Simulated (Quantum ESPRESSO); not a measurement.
# CuCl (P6_3mc) in Quantum ESPRESSO: equation of state, part 2 of 2

Quantum ESPRESSO 7.5. The steps go on from the part before.

## Step 7: Single point, PBEsol, 22.10 Å³/atom

File pw.in:

```
&CONTROL
  calculation = 'scf'
  prefix = 'pwscf'
  outdir = './tmp'
  pseudo_dir = './pseudo'
  tstress = .true.
  disk_io = 'nowf'
/
&SYSTEM
  ibrav = 0
  nat = 4
  ntyp = 2
  ecutwfc = 56
  ecutrho = 448
  nbnd = 36
  occupations = 'smearing'
  smearing = 'fd'
  degauss = 0.00367493
/
&ELECTRONS
  conv_thr = 8d-10
  electron_maxstep = 120
  mixing_beta = 0.5
/
ATOMIC_SPECIES
Cu    63.5460 cu_pbesol_v1.2.uspp.F.UPF
Cl    35.4500 cl_pbesol_v1.4.uspp.F.UPF
CELL_PARAMETERS angstrom
   3.9614532689    0.0000000000    0.0000000000
  -1.9807266345    3.4307191668    0.0000000000
   0.0000000000    0.0000000000    6.5044833725
ATOMIC_POSITIONS crystal
Cu     0.6666666667    0.3333333333    0.5000000000
Cu     0.3333333333    0.6666666667    0.0000000000
Cl     0.6666666667    0.3333333333    0.8850000000
Cl     0.3333333333    0.6666666667    0.3850000000
K_POINTS automatic
8 8 4 0 0 0
```

Potentials or basis: GBRV 1.5 PBEsol.

Run with:

```bash
OMP_NUM_THREADS=1 mpirun -n 2 pw.x -nk 2 -in pw.in > pw.out
```

pw.out:

```text
This program is part of the open-source Quantum ESPRESSO suite
     for quantum simulation of materials; please cite
         "P. Giannozzi et al., J. Phys.:Condens. Matter 21 395502 (2009);
         "P. Giannozzi et al., J. Phys.:Condens. Matter 29 465901 (2017);
         "P. Giannozzi et al., J. Chem. Phys. 152 154105 (2020);
     in publications or presentations arising from this work. More details at

     Message from routine setup:
     using ibrav=0 with symmetry is DISCOURAGED, use correct ibrav instead

     K-points division:     npool     =       2
     Subspace diagonalization in iterative solution of the eigenvalue problem:
     a serial algorithm will be used

     G-vector sticks info
     --------------------
     sticks:   dense  smooth     PW     G-vecs:    dense   smooth      PW
     Sum        1735     859    253                95537    33785    5275

     Using Slab Decomposition

     bravais-lattice index     =            0
     lattice parameter (alat)  =       7.4861  a.u.
     unit-cell volume          =     596.5531 (a.u.)^3
     number of atoms/cell      =            4
     number of atomic types    =            2
     number of electrons       =        52.00
     number of Kohn-Sham states=           36
     kinetic-energy cutoff     =      56.0000  Ry
     charge density cutoff     =     448.0000  Ry
     scf convergence threshold =      8.0E-10
     mixing beta               =       0.5000
     number of iterations used =            8  plain     mixing
     Exchange-correlation= SLA  PW   PSX  PSC
                           (   1   4  10   8   0   0   0)

     celldm(1)=   7.486062  celldm(2)=   0.000000  celldm(3)=   0.000000
     celldm(4)=   0.000000  celldm(5)=   0.000000  celldm(6)=   0.000000

     crystal axes: (cart. coord. in units of alat)
               a(1) = (   1.000000   0.000000   0.000000 )
               a(2) = (  -0.500000   0.866025   0.000000 )
               a(3) = (   0.000000   0.000000   1.641944 )

     reciprocal axes: (cart. coord. in units 2 pi/alat)
               b(1) = (  1.000000  0.577350 -0.000000 )
               b(2) = (  0.000000  1.154701  0.000000 )
               b(3) = (  0.000000 -0.000000  0.609034 )

     PseudoPot. # 1 for Cu read from file:
     cu_pbesol_v1.2.uspp.F.UPF
     Pseudo is Ultrasoft + core correction, Zval = 19.0
     Generated by new atomic code, or converted to UPF format
     Using radial grid of  867 points,  6 beta functions with:
                l(1) =   0
                l(2) =   0
[... 75 lines left out ...]

     negative rho (up, down):  3.161E-02 0.000E+00
     Starting wfcs are   34 randomized atomic wfcs +    2 random wfcs

     Self-consistent Calculation

     iteration #  1     ecut=    56.00 Ry     beta= 0.50
     Davidson diagonalization with overlap
     ethr =  1.00E-02,  avg # of iterations =  7.9

     negative rho (up, down):  2.975E-02 0.000E+00
[... 121 lines left out ...]
     iteration # 15     ecut=    56.00 Ry     beta= 0.50
     Davidson diagonalization with overlap
     ethr =  1.41E-10,  avg # of iterations =  5.0

     negative rho (up, down):  2.861E-02 0.000E+00

     End of self-consistent calculation

          k = 0.0000 0.0000 0.0000 (  4247 PWs)   bands (ev):

  -104.7388-104.7388 -62.3407 -62.3407 -62.3407 -62.3407 -62.3372 -62.3370
   -10.7560 -10.4207  -0.2374   1.1269   1.1269   1.1848   1.1848   1.3675
     4.4312   4.4312   4.5953   4.5953   4.6541   5.3481   5.3481   5.5270
     5.7387   5.7387   6.0157   8.1082  11.9532  12.2632  12.2632  12.4509
    13.1566  13.1566  15.5854  15.5854
[... 83 lines left out ...]
  -104.7388-104.7388 -62.3409 -62.3409 -62.3408 -62.3408 -62.3371 -62.3371
   -10.3903 -10.3903  -0.1897  -0.1897   1.1126   1.1126   1.1282   1.1282
     4.4792   4.4792   4.5570   4.5570   4.7270   4.7270   5.0326   5.0326
     5.1136   5.1136   8.8548   8.8548  10.6949  10.6949  12.6379  12.6379
    13.8706  13.8706  15.9595  15.9595

          k = 0.0000-0.5774 0.0000 (  4220 PWs)   bands (ev):

  -104.7388-104.7388 -62.3409 -62.3409 -62.3408 -62.3407 -62.3371 -62.3370
   -10.4094 -10.3007  -0.2518   0.0314   0.7084   1.0122   1.1684   1.2029
     4.3415   4.4090   4.5395   4.5675   4.6075   4.6539   4.8190   4.8229
     5.2119   5.2210   8.7444   9.4980  10.3853  11.0254  12.8399  12.8717
    13.8990  15.1620  15.9364  17.3101

          k = 0.0000-0.5774 0.1523 (  4222 PWs)   bands (ev):

  -104.7388-104.7388 -62.3409 -62.3409 -62.3408 -62.3408 -62.3371 -62.3370
   -10.3929 -10.3160  -0.3260  -0.1273   0.9005   1.0388   1.1736   1.2319
     4.4141   4.4845   4.5510   4.5829   4.6002   4.6238   4.8401   4.8918
     5.1650   5.1779   8.6157   9.4066  10.6697  10.6936  12.8377  13.1589
    13.1700  15.1585  15.4701  17.5794

          k = 0.0000-0.5774-0.3045 (  4220 PWs)   bands (ev):

  -104.7388-104.7388 -62.3409 -62.3409 -62.3408 -62.3408 -62.3371 -62.3371
   -10.3538 -10.3538  -0.3225  -0.3225   1.1049   1.1049   1.1719   1.1719
     4.5283   4.5283   4.5815   4.5815   4.5869   4.5869   5.0076   5.0076
     5.0315   5.0315   8.8593   8.8593  10.7203  10.7203  12.7390  12.7390
    14.0007  14.0007  16.3493  16.3493
[... 115 lines left out ...]
  -104.7388-104.7388 -62.3409 -62.3409 -62.3408 -62.3408 -62.3371 -62.3371
   -10.3288 -10.3288  -0.1271  -0.1271   0.6148   0.6148   1.3055   1.3055
     4.3789   4.3789   4.5869   4.5869   4.7050   4.7050   4.8206   4.8206
     5.0567   5.0567   9.6279   9.6279  11.1197  11.1197  11.6718  11.6718
    14.3991  14.3991  15.7047  15.7047

     the Fermi energy is     5.9267 ev

!    total energy              =    -873.51365120 Ry
     estimated scf accuracy    <          6.7E-11 Ry
     smearing contrib. (-TS)   =      -0.00003769 Ry
     internal energy E=F+TS    =    -873.51361352 Ry

     The total energy is F=E-TS. E is the sum of the following terms:
     one-electron contribution =    -802.20263426 Ry
     hartree contribution      =     418.39636481 Ry
     xc contribution           =     -95.53546619 Ry
     ewald contribution        =    -394.17187788 Ry

     convergence has been achieved in  15 iterations

     Computing stress (Cartesian axis) and pressure

     negative rho (up, down):  2.861E-02 0.000E+00
          total   stress  (Ry/bohr**3)                   (kbar)     P=      -69.65
  -0.00047586  -0.00000000   0.00000000          -70.00       -0.00        0.00
  -0.00000000  -0.00047586   0.00000000           -0.00      -70.00        0.00
   0.00000000   0.00000000  -0.00046878            0.00        0.00      -68.96

=------------------------------------------------------------------------------=
   JOB DONE.
=------------------------------------------------------------------------------=
```

Results:

```yaml
Free_energy: -11884.7587 eV
Pressure: -7.0 GPa
Band_gap_on_the_k_mesh: 0.28 eV, direct
```

## Step 8: Single point, PBEsol, 22.53 Å³/atom

pw.in, as its differences from that of step 7:

```diff
@@ -28,5 +28,5 @@
 CELL_PARAMETERS angstrom
-   3.9614532689    0.0000000000    0.0000000000
-  -1.9807266345    3.4307191668    0.0000000000
-   0.0000000000    0.0000000000    6.5044833725
+   3.9866861357    0.0000000000    0.0000000000
+  -1.9933430678    3.4525714704    0.0000000000
+   0.0000000000    0.0000000000    6.5459143200
 ATOMIC_POSITIONS crystal
```

Run with:

```bash
OMP_NUM_THREADS=1 mpirun -n 2 pw.x -nk 2 -in pw.in > pw.out
```

It converged, with:

```
Free energy            : -11884.6843 eV
Pressure               : -7.3 GPa
Band gap on the k mesh : 0.25 eV, direct
```

## Step 9: Equation of state, PBEsol

Potentials or basis: GBRV 1.5 PBEsol.

No new run: the results of the series are fitted here.

Results:

* Equilibrium volume: 18.64 Å³/atom (rough: see the caveat)
* Bulk modulus at fixed shape and positions: 62 GPa (rough)

Energy against volume, from the lowest point:
| volume (Å³/atom) | energy (meV/atom) |
| --- | --- |
| 19.975 | 0.00 |
| 20.400 | 10.64 |
| 20.825 | 23.38 |
| 21.250 | 37.92 |
| 21.675 | 54.01 |
| 22.100 | 71.43 |
| 22.525 | 90.02 |

Caveat: the minimum lies near or beyond the end of the volumes run; the cell was scaled at fixed shape and fractional positions, which overstates the stiffness of a crystal with free parameters, most of all of layers and chains; the run has no spin polarisation.
